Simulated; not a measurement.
## NaCuO, relaxation

The command:

```bash
dft run input.yaml --threads 2 --pin off --max-ram 4096MiB --backend cpu --events-out ev --progress --plain --runs-dir out
```

input.yaml:

```yaml
crystal:
  lattice:
    - [-4.40149793, 4.40149793, 2.31772818]
    - [4.40149793, -4.40149793, 2.31772818]
    - [4.40149793, 4.40149793, -2.31772818]
  atoms:
    - { symbol: O, position: [0.0, 0.2917, 0.2917] }
    - { symbol: O, position: [0.2917, 0.0, 0.2917] }
    - { symbol: O, position: [0.0, 0.7083, 0.7083] }
    - { symbol: O, position: [0.7083, 0.0, 0.7083] }
    - { symbol: Na, position: [0.1736, 0.5, 0.6736] }
    - { symbol: Na, position: [0.5, 0.8264, 0.3264] }
    - { symbol: Na, position: [0.8264, 0.5, 0.3264] }
    - { symbol: Na, position: [0.5, 0.1736, 0.6736] }
    - { symbol: Cu, position: [0.1483, 0.1483, 0.2966] }
    - { symbol: Cu, position: [0.1483, 0.8517, 0.0] }
    - { symbol: Cu, position: [0.8517, 0.8517, 0.7034] }
    - { symbol: Cu, position: [0.8517, 0.1483, 0.0] }
kpoints:
  mp_grid: { grid: [5, 5, 5], shift: [0, 0, 0] }
magnetization:
  spin_polarized: true
scf:
  occupations: { method: fermi_dirac }
  lower_state_search: "off"
hamiltonian:
  pseudopotentials: { kind: paw }
  xc: pbe
  hubbard:
    projectors: all-electron-ortho-atomic
    sites: [{ species: Cu, l: d, u_eff: 2.44 }]
basis:
  ecutwfc: 420
  fft_grid_basis: typed
relax:
  max_steps: 80
  f_tol: 0.03
output:
  forces: true
  stress: true
  eigenvalues: true
  bader: true
  populations: true
  elf: true
  write_potential: true
  volumetric_format: npy
  dos:
    e_range: [-12, 8]
    de: 0.05
    projected: { site_lists: { Cu: [Cu], Na: [Na], O: [O] } }
  write_density: true
checkpoint:
  read: saved_state
```

Origin of the cell: a database entry, scaled a little.

The smearing width isn't typed, so it takes its default of 0.1 eV.

The saved state is a converged single point of the same cell.

Steps:

```csv
step,ΔF (meV/atom),max force component (eV/Å),SCF iterations,step was
1,0.0,0.870,11,accepted
2,-4.1,0.493,5,accepted
3,-6.2,0.045,5,accepted
4,-6.3,0.012,6,accepted
```

The starting structure.

Space group I4/mmm (No. 139); the run's cell has a = 6.642 Å, b = 6.642 Å, c = 6.642 Å, α = 96.99°, β = 96.99°, γ = 139.15°. Shortest distances: Cu–O 1.82 Å, Na–O 2.34 Å, Cu–Cu 2.61 Å, Na–Na 3.06 Å, Cu–Na 3.09 Å, O–O 3.48 Å.

After:

Space group I4/mmm (No. 139); the run's cell has a = 6.642 Å, b = 6.642 Å, c = 6.642 Å, α = 96.99°, β = 96.99°, γ = 139.15°. Shortest distances: Cu–O 1.85 Å, Na–O 2.33 Å, Cu–Cu 2.63 Å, Na–Na 3.07 Å, Cu–Na 3.08 Å, O–O 3.43 Å.

```xyz
12
Lattice="-4.4015 4.4015 2.3177 4.4015 -4.4015 2.3177 4.4015 4.4015 -2.3177" Properties=species:S:1:pos:R:3 pbc="T T T"
O     2.6116    0.0000    0.0000
O     0.0000    2.6116    0.0000
O     6.1914    0.0000    0.0000
O     0.0000    6.1914    0.0000
Na    4.4015    1.5329    0.0000
Na    2.8686    0.0000    2.3177
Na    0.0000    2.8686    2.3177
Na    1.5329    4.4015    0.0000
Cu    1.3131    1.3131    0.0000
Cu    3.0884   -3.0884    2.3177
Cu    3.0884    3.0884    2.3177
Cu   -3.0884    3.0884    2.3177
```

* Free energy lowered by: 6.3 meV/atom
* Final pressure: 2.26 GPa
* Relaxation steps listed: 4

Caveats: spin is on but no moment was typed; the SCF threshold is looser than advised for a stress; the relaxation held the start's symmetry, so the end may be a saddle point.

It ran for 75 s of wall time on 2 CPU thread(s) of a shared host, from a saved density.
